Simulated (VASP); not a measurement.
# HgTe (I-4m2) in VASP: further runs, part 3 of 4

VASP 6.6.1. Earlier steps stand in the parts before.

## 11. Single point, PBEsol

INCAR

```
ALGO = Normal
EDIFF = 1E-7
ENCUT = 520
GGA = PS
ISIF = 2
ISMEAR = -1
LASPH = True
LCHARG = False
LREAL = False
LWAVE = False
NBANDS = 16
NELM = 60
PREC = Accurate
SIGMA = 0.05
```

KPOINTS

```
k-points
0
Gamma
  10 10 10
```

POSCAR

```
HgTe
1.0
   -3.0456030000      3.0456030000      1.5594100000
    3.0456030000     -3.0456030000      1.5594100000
    3.0456030000      3.0456030000     -1.5594100000
Hg Te
1 1
Direct
    0.7500000000      0.2500000000      0.5000000000
    0.0000000000      0.0000000000      0.0000000000
```

Potentials or basis: VASP PAW PBE potentials, release 64 (Hg, Te).

On the command line:

```
$ cat potpaw_PBE.64/Hg/POTCAR potpaw_PBE.64/Te/POTCAR > POTCAR
$ mpirun -np 1 vasp_std > vasp.out
```

OUTCAR:

```text
EDIFF = 1E-7
   ENCUT = 520
   GGA = PS
   ISIF = 2
   ISMEAR = -1
   LASPH = True
   LREAL = False
   NELM = 60
   PREC = Accurate

 ion  position               nearest neighbor table
   1  0.750  0.250  0.500-   2 3.14   2 3.14   2 3.14   2 3.14
   2  0.000  0.000  0.000-   1 3.14   1 3.14   1 3.14   1 3.14

  LATTYP: Found a body centered tetragonal cell.
 ALAT       =     6.0912060000
 C/A-ratio  =     0.5120201156

  Lattice vectors:

 A1 = (  -3.0456030000,   3.0456030000,   1.5594100000)
 A2 = (   3.0456030000,  -3.0456030000,   1.5594100000)
 A3 = (   3.0456030000,   3.0456030000,  -1.5594100000)

Analysis of symmetry for initial positions (statically):
=====================================================================
 Subroutine PRICEL returns:
 Original cell was already a primitive cell.

 Routine SETGRP: Setting up the symmetry group for a
 body centered tetragonal supercell.

 Subroutine GETGRP returns: Found  8 space group operations
 (whereof  8 operations were pure point group operations)
 out of a pool of 16 trial point group operations.

The static configuration has the point symmetry D_2d.

Analysis of symmetry for dynamics (positions and initial velocities):
=====================================================================
 Subroutine PRICEL returns:
 Original cell was already a primitive cell.

 Routine SETGRP: Setting up the symmetry group for a
 body centered tetragonal supercell.

 Subroutine GETGRP returns: Found  8 space group operations
 (whereof  8 operations were pure point group operations)
 out of a pool of 16 trial point group operations.

The dynamic configuration has the point symmetry D_2d.

 Subroutine INISYM returns: Found  8 space group operations
 (whereof  8 operations are pure point group operations),
 and found     1 'primitive' translations

----------------------------------------------------------------------------------------

                                     Primitive cell

  volume of cell :      57.8585

  direct lattice vectors                    reciprocal lattice vectors
    -3.045603000  3.045603000  1.559410000     0.000000000  0.164171102  0.320634086
     3.045603000 -3.045603000  1.559410000     0.164171102  0.000000000  0.320634086
     3.045603000  3.045603000 -1.559410000     0.164171102  0.164171102  0.000000000

  length of vectors
     4.580737366  4.580737366  4.580737366     0.360219888  0.360219888  0.232172999

  position of ions in fractional coordinates (direct lattice)
     0.750000000  0.250000000  0.500000000
     0.000000000  0.000000000  0.000000000

  ion indices of the primitive-cell ions
   primitive index   ion index
                 1           1
                 2           2

----------------------------------------------------------------------------------------

 KPOINTS: k-points

Automatic generation of k-mesh.
 Grid dimensions read from file:
 generate k-points for:   10   10   10

 Generating k-lattice:

  Cartesian coordinates                     Fractional coordinates (reciprocal lattice)
     0.000000000  0.016417110  0.032063409     0.100000000 -0.000000000  0.000000000
     0.016417110  0.000000000  0.032063409    -0.000000000  0.100000000  0.000000000
     0.016417110  0.016417110  0.000000000     0.000000000  0.000000000  0.100000000

  Length of vectors
     0.036021989  0.036021989  0.023217300

  Shift w.r.t. Gamma in fractional coordinates (k-lattice)
     0.000000000  0.000000000  0.000000000

 Subroutine IBZKPT returns following result:
 ===========================================

 Found    102 irreducible k-points:

 Following reciprocal coordinates:
            Coordinates               Weight
  0.000000  0.000000  0.000000      1.000000
  0.100000  0.000000  0.000000      8.000000
  0.200000  0.000000  0.000000      8.000000
  0.300000  0.000000  0.000000      8.000000
  0.400000  0.000000  0.000000      8.000000
  0.500000  0.000000  0.000000      4.000000
[... 16 lines left out ...]
  0.300000  0.300000  0.000000      8.000000
  0.400000  0.300000  0.000000     16.000000
 [... further k-points ...]
   k-points           NKPTS =    102   k-points in BZ     NKDIM =    102   number of bands    NBANDS=     16
   number of dos      NEDOS =    301   number of ions     NIONS =      2
   total plane-waves  NPLWV =  46656
   dimension x,y,z NGX =    36 NGY =   36 NGZ =   36
   dimension x,y,z NGXF=    72 NGYF=   72 NGZF=   72
   ions per type =               1   1
   NGX,Y,Z   is equivalent  to a cutoff of  13.07, 13.07, 13.07 a.u.
   NGXF,Y,Z  is equivalent  to a cutoff of  26.13, 26.13, 26.13 a.u.
 SYSTEM =  unknown system
   PREC   = accura    normal or accurate (medium, high low for compatibility)
   ISTART =      0    job   : 0-new  1-cont  2-samecut
   ICHARG =      2    charge: 1-file 2-atom 10-const
   ISPIN  =      1    spin polarized calculation?
   LNONCOLLINEAR =      F non collinear calculations
   LSORBIT =      F    spin-orbit coupling
   LASPH  =      T    aspherical Exc in radial PAW
   ENCUT  =  520.0 eV  38.22 Ry    6.18 a.u.   8.52  8.52  8.52*2*pi/ulx,y,z
   NELM   =     60;   NELMIN=  2; NELMDL= -5     # of ELM steps
   EDIFF  = 0.1E-06   stopping-criterion for ELM
   LREAL  =      F    real-space projection
   EDIFFG = 0.1E-05   stopping-criterion for IOM
   NSW    =      0    number of steps for IOM
   IBRION =     -1    ionic relax: 0-MD 1-quasi-New 2-CG
   NFREE  =      0    steps in history (QN), initial steepest desc. (CG)
   ISIF   =      2    stress and relaxation
   ISYM   =      2    0-nonsym 1-usesym 2-fastsym
   POTIM  = 0.5000    time-step for ionic-motion
   TEBEG  =    0.0;   TEEND  =   0.0 temperature during run
   PSTRESS=    0.0 pullay stress
   NELECT =      18.0000    total number of electrons
   NUPDOWN=      -1.0000    fix difference up-down
   EMIN   =  10.00;   EMAX   =-10.00  energy-range for DOS
   EFERMI =   0.00;   METHOD = LEGACY
   ISMEAR =    -1;   SIGMA  =   0.05  broadening in eV -4-tet -1-fermi 0-gaus
   EFERMI_NEDOS =   21; number of points for ismear=-14 and -15
   IALGO  =     38    algorithm
   IMIX   =      4    mixing-type and parameters
     AMIX     =   0.40;   BMIX     =  1.00
     AMIX_MAG =   1.60;   BMIX_MAG =  1.00
  volume/ion in A,a.u.               =      28.93       195.22
  Fermi-wavevector in a.u.,A,eV,Ry     =   1.109286  2.096246 16.742166  1.230515
  Thomas-Fermi vector in A             =   2.245823
   LORBIT       =      0    0 simple, 1 ext, 2 COOP (PROOUT), +10 PAW based schemes
   GGA     = PS    functional components
   LHFCALC =     F    Hartree Fock is set to
   AEXX    =    0.0000 exact exchange contribution
   IVDW    =     0    specifies the selected vdW correction
   LEPSILON=     F    determine dielectric tensor
   LRPA    =     F    only Hartree local field effects (RPA)
 non-spin polarized calculation
  energy-cutoff  :      520.00
  volume of cell :       57.86
 maximum number of plane-waves:      1572
 NGX is ok and might be reduce to    36
   NGX = 17   NGY = 17   NGZ = 17

 number of electron      18.0000002 magnetization

 Free energy of the ion-electron system (eV)
  ---------------------------------------------------
  ext. energy  EPLUGINS =         0.00000000
  ---------------------------------------------------
  free energy    TOTEN  =        -4.04711656 eV

  energy without entropy =       -4.03693072  energy(sigma->0) =       -4.04202364

 E-fermi :   4.2263     XC(G=0):  -9.9928

 val. band max:        4.2168907930   @ k =   0.2000   0.1000  -0.0000
 cond. band min:       4.2523739056   @ k =  -0.4000   0.5000   0.1000
 fundamental gap:      0.0354831126
 Fermi energy:         4.2263173158

 k-point     1 :       0.0000    0.0000    0.0000
  band No.  band energies     occupation
      1      -8.1833      2.00000
      2      -3.1472      2.00000
      3      -2.4365      2.00000
      4      -2.3572      2.00000
      5      -1.9263      2.00000
      6      -1.9263      2.00000
[... 8 lines left out ...]
     15      14.3489      0.00000
     16      15.2998      0.00000
[... 419 lines left out ...]
 k-point    24 :       0.4000    0.3000    0.0000
  band No.  band energies     occupation
      1      -6.5792      2.00000
      2      -2.5471      2.00000
      3      -2.4797      2.00000
      4      -2.2731      2.00000
      5      -2.1957      2.00000
      6      -2.1833      2.00000
[... 8 lines left out ...]
     15      14.1085      0.00000
     16      15.2963      0.00000

 [... further k-points ...]

------------------------ aborting loop because EDIFF is reached ----------------------------------------

  FORCE on cell =-STRESS in cart. coord.  units (eV):
  Direction    XX          YY          ZZ          XY          YZ          ZX
  --------------------------------------------------------------------------------------
  -------------------------------------------------------------------------------------
  Total       -1.6752176     -1.6752176     -0.1319865      0.0000000      0.0000000      0.0000000
  in kB      -46.3889904    -46.3889904     -3.6548800      0.0000000      0.0000000      0.0000000
  external PRESSURE =     -32.1442869 kB  Pullay stress =       0.0000000 kB

 VOLUME and BASIS-vectors are now :
 -----------------------------------------------------------------------------
  energy-cutoff  :      520.00
  volume of cell :       57.86
      direct lattice vectors                 reciprocal lattice vectors
    -3.045603000  3.045603000  1.559410000     0.000000000  0.164171102  0.320634086
     3.045603000 -3.045603000  1.559410000     0.164171102  0.000000000  0.320634086
     3.045603000  3.045603000 -1.559410000     0.164171102  0.164171102  0.000000000

 POSITION                                       TOTAL-FORCE (eV/Angst)
 -----------------------------------------------------------------------------------
      0.00000      3.04560      0.77970        -0.000000     -0.000000     -0.000000
      0.00000      0.00000      0.00000         0.000000      0.000000      0.000000
 -----------------------------------------------------------------------------------
    total drift:                               -0.000000      0.000000     -0.000000

  FREE ENERGIE OF THE ION-ELECTRON SYSTEM (eV)
  ---------------------------------------------------
  free  energy   TOTEN  =        -4.0471165600 eV

  energy  without entropy=       -4.0369307165  energy(sigma->0) =       -4.04202364
```

Run time: 36 s. Hardware: 1 thread of Intel Xeon 6975P-C (Granite Rapids), shared host; peak memory 0.25 GiB.

What came out:

```
Free energy            : -4.0471 eV
Pressure               : -3.2 GPa
Band gap on the k mesh : none (metal or under the smearing width)
```

Stress tensor (GPa, compression positive):
```
-4.64  0.00  0.00
 0.00 -4.64  0.00
 0.00  0.00 -0.37
```

Levels at points of the mesh, in eV from the Fermi level:
```tsv
k point	band 5	band 6	band 7	band 8	band 9	band 10	band 11	band 12	band 13	band 14
(0.00, 0.00, 0.00)	-6.15	-6.15	-3.45	-2.39	-2.39	3.53	4.60	6.90	6.90	9.14
(0.50, 0.00, 0.00)	-6.38	-6.15	-4.48	-1.90	-1.04	-0.14	3.22	3.80	5.89	8.11
(0.50, 0.50, 0.00)	-6.13	-6.10	-6.04	-0.84	1.51	1.95	2.90	3.47	8.84	10.39
(0.50, 0.50, 0.50)	-6.12	-6.09	-4.38	-4.29	-4.29	3.20	7.35	8.03	8.03	11.86
```

Caveat: the PAW data sets were made with another functional, which shifts forces and pressure a little.

## 12. Equation of state, PBEsol, 27.19 Å³/atom (volume scaled by 0.94)

INCAR is that of step 11.

KPOINTS is that of step 11.

POSCAR

```
HgTe
1.0
   -2.9834303915      2.9834303915      1.5275763738
    2.9834303915     -2.9834303915      1.5275763738
    2.9834303915      2.9834303915     -1.5275763738
Hg Te
1 1
Direct
    0.7500000000      0.2500000000      0.5000000000
    0.0000000000      0.0000000000      0.0000000000
```

Potentials or basis: VASP PAW PBE potentials, release 64 (Hg, Te).

On the command line:

```
$ cat potpaw_PBE.64/Hg/POTCAR potpaw_PBE.64/Te/POTCAR > POTCAR
$ mpirun -np 1 vasp_std > vasp.out
```

It took 39 s on 1 thread of Intel Xeon 6975P-C (Granite Rapids), shared host; peak memory 0.26 GiB.

It converged, with:

```yaml
Free_energy: -4.0889 eV
Pressure: -0.5 GPa
Band_gap_on_the_k_mesh: none (metal or under the smearing width)
```

Caveat: the PAW data sets were made with another functional, which shifts forces and pressure a little.

## 13. Equation of state, PBEsol, 27.77 Å³/atom (volume scaled by 0.96)

INCAR is that of step 12.

KPOINTS is that of step 12.

POSCAR

```
HgTe
1.0
   -3.0044411569      3.0044411569      1.5383343083
    3.0044411569     -3.0044411569      1.5383343083
    3.0044411569      3.0044411569     -1.5383343083
Hg Te
1 1
Direct
    0.7500000000      0.2500000000      0.5000000000
    0.0000000000      0.0000000000      0.0000000000
```

On the command line:

```
$ cat potpaw_PBE.64/Hg/POTCAR potpaw_PBE.64/Te/POTCAR > POTCAR
$ mpirun -np 1 vasp_std > vasp.out
```

It took 40 s on 1 thread of Intel Xeon 6975P-C (Granite Rapids), shared host; peak memory 0.26 GiB.

The run converged. Its results:

```yaml
Free_energy: -4.0815 eV
Pressure: -1.6 GPa
Band_gap_on_the_k_mesh: none (metal or under the smearing width)
```

Caveat: the PAW data sets were made with another functional, which shifts forces and pressure a little.

## 14. Equation of state, PBEsol, 28.35 Å³/atom (volume scaled by 0.98)

INCAR is that of step 13.

KPOINTS is that of step 13.

POSCAR

```
HgTe
1.0
   -3.0251620955      3.0251620955      1.5489438457
    3.0251620955     -3.0251620955      1.5489438457
    3.0251620955      3.0251620955     -1.5489438457
Hg Te
1 1
Direct
    0.7500000000      0.2500000000      0.5000000000
    0.0000000000      0.0000000000      0.0000000000
```

On the command line:

```
$ cat potpaw_PBE.64/Hg/POTCAR potpaw_PBE.64/Te/POTCAR > POTCAR
$ mpirun -np 1 vasp_std > vasp.out
```

Wall time 36 s (1 thread of Intel Xeon 6975P-C (Granite Rapids), shared host); peak memory 0.26 GiB.

It converged, with:

* Free energy: -4.0673 eV
* Pressure: -2.4 GPa
* Band gap on the k mesh: none (metal or under the smearing width)

Caveat: the PAW data sets were made with another functional, which shifts forces and pressure a little.

## 15. Equation of state, PBEsol, 29.51 Å³/atom (volume scaled by 1.02)

INCAR is that of step 14.

KPOINTS is that of step 14.

POSCAR

```
HgTe
1.0
   -3.0657731441      3.0657731441      1.5697375195
    3.0657731441     -3.0657731441      1.5697375195
    3.0657731441      3.0657731441     -1.5697375195
Hg Te
1 1
Direct
    0.7500000000      0.2500000000      0.5000000000
    0.0000000000      0.0000000000      0.0000000000
```

Potentials or basis: VASP PAW PBE potentials, release 64 (Hg, Te).

On the command line:

```
$ cat potpaw_PBE.64/Hg/POTCAR potpaw_PBE.64/Te/POTCAR > POTCAR
$ mpirun -np 1 vasp_std > vasp.out
```

Run time: 37 s. Hardware: 1 thread of Intel Xeon 6975P-C (Granite Rapids), shared host; peak memory 0.26 GiB.

The run converged. Its results:

| Property | Result |
| --- | --- |
| Free energy | -4.0217 eV |
| Pressure | -3.9 GPa |
| Band gap on the k mesh | none (metal or under the smearing width) |

Caveat: the PAW data sets were made with another functional, which shifts forces and pressure a little.

## 16. Equation of state, PBEsol, 30.09 Å³/atom (volume scaled by 1.04)

INCAR is that of step 15.

KPOINTS is that of step 15.

POSCAR

```
HgTe
1.0
   -3.0856813198      3.0856813198      1.5799309059
    3.0856813198     -3.0856813198      1.5799309059
    3.0856813198      3.0856813198     -1.5799309059
Hg Te
1 1
Direct
    0.7500000000      0.2500000000      0.5000000000
    0.0000000000      0.0000000000      0.0000000000
```

On the command line:

```
$ cat potpaw_PBE.64/Hg/POTCAR potpaw_PBE.64/Te/POTCAR > POTCAR
$ mpirun -np 1 vasp_std > vasp.out
```

It took 34 s on 1 thread of Intel Xeon 6975P-C (Granite Rapids), shared host; peak memory 0.27 GiB.

It converged, with:

```
Free energy            : -3.9917 eV
Pressure               : -4.5 GPa
Band gap on the k mesh : none (metal or under the smearing width)
```

Caveat: the PAW data sets were made with another functional, which shifts forces and pressure a little.

## 17. Equation of state, PBEsol, 30.66 Å³/atom (volume scaled by 1.06)

INCAR is that of step 16.

KPOINTS is that of step 16.

POSCAR

```
HgTe
1.0
   -3.1053358708      3.1053358708      1.5899944314
    3.1053358708     -3.1053358708      1.5899944314
    3.1053358708      3.1053358708     -1.5899944314
Hg Te
1 1
Direct
    0.7500000000      0.2500000000      0.5000000000
    0.0000000000      0.0000000000      0.0000000000
```

On the command line:

```
$ cat potpaw_PBE.64/Hg/POTCAR potpaw_PBE.64/Te/POTCAR > POTCAR
$ mpirun -np 1 vasp_std > vasp.out
```

Run time: 33 s. Hardware: 1 thread of Intel Xeon 6975P-C (Granite Rapids), shared host; peak memory 0.27 GiB.

It converged, with:

```yaml
Free_energy: -3.9579 eV
Pressure: -5.0 GPa
Band_gap_on_the_k_mesh: none (metal or under the smearing width)
```

Caveat: the PAW data sets were made with another functional, which shifts forces and pressure a little.

(Part 3 of 4 ends here.)
